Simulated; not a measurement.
Runs of the program on CaMn2As2. It takes space group P-3m1 (No. 164, trigonal). Conventional cell: a = 4.000 Å, b = 4.000 Å, c = 6.996 Å, α = 90.00°, β = 90.00°, γ = 120.00°. Around As (site symmetry 3m) lie 4 Mn at 2.41 to 2.44 Å. Mn (site symmetry 3m) is surrounded by 4 As at 2.41 to 2.44 Å. Ca (site symmetry -3m) is surrounded by 6 As at 2.99 Å. The cell is a database's computed one.

```tsv
task	level	spin	cell	k mesh	points for each segment of the path	gap on the mesh (eV)	pressure (GPa)	moment (μB)	relaxed volume (Å³/atom)
relaxation of cell and atoms	LDA	collinear, ferromagnetic start	relaxed	8 × 8 × 4	-	none	0.0	3.65	(b)
band structure	LDA	non-collinear, ferromagnetic start, SOC	as given	6 × 6 × 3	14	none	-8.7	(a)	-
relaxation of cell and atoms	revPBE+D3(BJ)	collinear, ferromagnetic start	relaxed	8 × 8 × 4	-	-	0.0	(c)	18.10
relaxation of cell and atoms	RPBE+D3(BJ)	collinear, ferromagnetic start	relaxed	8 × 8 × 4	-	-	0.0	3.88	15.58
```

Alike in all rows: potentials or basis built-in PAW; cutoff (eV) 420; smearing fermi-dirac 0.05 eV.

Task: Fill in the values left out.

Result: (a) 4.78; (b) 17.25; (c) 4.76.

Caveats: the PAW data sets come from PBE, with cores solved anew for the run's functional, which leaves a small shift of forces and pressure; the plane-wave basis is chosen anew once the cell has moved, so the energies of steps on either side of that aren't comparable (some runs); the thresholds are loose for stress (some runs); the volume moved by over 15 % (some runs).

A k mesh can miss the band edges, and rows without SOC leave out spin-orbit coupling on As.

A gap of «none» marks a metal or a gap under the smearing width.

Runs at the PBE level aren't shown here.

Wall time of the runs with 5 atoms in the input: LDA cell relaxation, 24 s; revPBE+D3(BJ) cell relaxation, 47 s; LDA band structure with spin-orbit coupling, 65 s; RPBE+D3(BJ) cell relaxation, 72 s. They ran on 2 threads of AMD EPYC 9R45 (Zen 5) or Intel Xeon Platinum 8175M (Skylake/Cascade Lake). Launch command: `dft run input.yaml --threads 2 --pin off --max-ram 5632MiB --backend cpu --events-out ev --progress --plain --runs-dir out`. Each time covers all that its run computed. The hosts were shared with other jobs. The program was a development build.
